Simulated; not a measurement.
**Calculated ¹²¹Sb nuclear quadrupole resonance for SbPH₄O₄F₆**

Cell: a computed structure from the Materials Project (it need not be an observed phase), atoms as given.

Space group C2/c (No. 15); a = 6.7791, b = 7.8107, c = 14.3161 Å, β = 95.70°.

| site | Wyckoff | site symmetry | x | y | z |
| --- | --- | --- | --- | --- | --- |
| Sb | 4b | -1 | 0.5000 | 0.0000 | 0.5000 |
| H3 | 8f | 1 | 0.5420 | 0.4556 | 0.6065 |
| H7 | 8f | 1 | 0.3006 | 0.7965 | 0.8031 |
| P | 4e | 2 | 0.5000 | 0.3750 | 0.7500 |
| O13 | 8f | 1 | 0.0099 | 0.0027 | 0.6670 |
| O17 | 8f | 1 | 0.6796 | 0.2514 | 0.7660 |
| F21 | 8f | 1 | 0.5175 | 0.8932 | 0.6232 |
| F25 | 8f | 1 | 0.5890 | 0.2110 | 0.5575 |
| F29 | 8f | 1 | 0.7693 | 0.9384 | 0.4860 |

One atom of each set is listed; the run and its k-mesh use a cell of 32 atoms with edges of 5.17, 5.17, 14.32 Å.

Computed with an electronic-structure code: DFT, PBE, plane waves and PAW, scalar-relativistic, 420 eV cutoff, Γ-centred 5×5×2 k-points, Fermi–Dirac smearing 0.02 eV.

¹²¹Sb: I = 5/2, Q = -543.0 mb (year-2017 value). Static lattice, zero field.

Problem. At which frequencies do the ¹²¹Sb NQR lines lie?

Solution. For I = 5/2 and η = 0 the lines are 3|C_Q|/20 and twice that; η pulls their ratio below 2.

| site | atoms | V_zz (10²¹ V/m²) | C_Q (MHz) | η | line frequencies (MHz) |
| --- | --- | --- | --- | --- | --- |
| Sb | 2 | 4.63 | -60.8 | 0.24 | 9.69, 18.0 |

Problem. And for 123Sb (I = 7/2, Q = -692.0 mb) on Sb?

Solution. C_Q scales with Q to -77.5 MHz, with lines at 6.61, 10.8, 16.5 MHz.

Without spin–orbit coupling (the program notes it for Sb) the gradients can shift by some per cent, and by up to a factor of two, as the program warns. With these PAW files V_zz is typically within 2 to 3 % of all-electron values, but misses above 10 % occur on Sb.

The run behind this (32 atoms in its input) took 98 s (wall time) on one thread of Arm Neoverse V1. Command: `dft run input.yaml --threads 1 --pin off --max-ram 2560MiB --backend cpu --events-out ev --progress --plain --runs-dir out`. The host was shared, so the time is rough. The program was a development build.
